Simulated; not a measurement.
Al2O3, 10 atoms in the cell. It takes space group R-3 (No. 148, trigonal). The conventional cell has a = 4.798 Å, b = 4.798 Å, c = 13.388 Å, α = 90.00°, β = 90.00°, γ = 120.00°. Al (site symmetry 3) has 6 O at 1.83 to 2.00 Å as nearest neighbours. Around Al (site symmetry -3) lie 6 O at 1.92 Å. Al (site symmetry -3) is surrounded by 6 O at 1.91 Å. O (site symmetry 1) has 4 Al at 1.83 to 2.00 Å as nearest neighbours. Measurements of this composition are mostly on another form, of space group No. 167.

- Program: an electronic-structure code
- Task: relaxation of cell and atoms
- Functional: PBE
- Dispersion: D3(BJ)
- Potentials or basis: built-in PAW
- Cutoff: 420 eV (not typed: the program's choice for these potentials)
- k mesh: 7 × 7 × 7
- Occupations: fermi-dirac, width 0.05 eV
- Spin: no spin polarisation

Potentials or basis: built-in PAW.

Run with:

```sh
$ dft run input.yaml --threads 4 --pin off --max-ram 11264MiB --backend cpu --events-out ev --progress --plain --runs-dir out
```

Hardware: 4 threads of Arm Neoverse V2, with other jobs on the host.

Question: Estimate the wall time of this run.

Answer: Run time: 20 s on 4 threads of Arm Neoverse V2, with other jobs on the host, peak memory 0.48 GiB. Counts: scf iterations 41, plane waves 1737, k points 60, bands 34, ion steps 9.
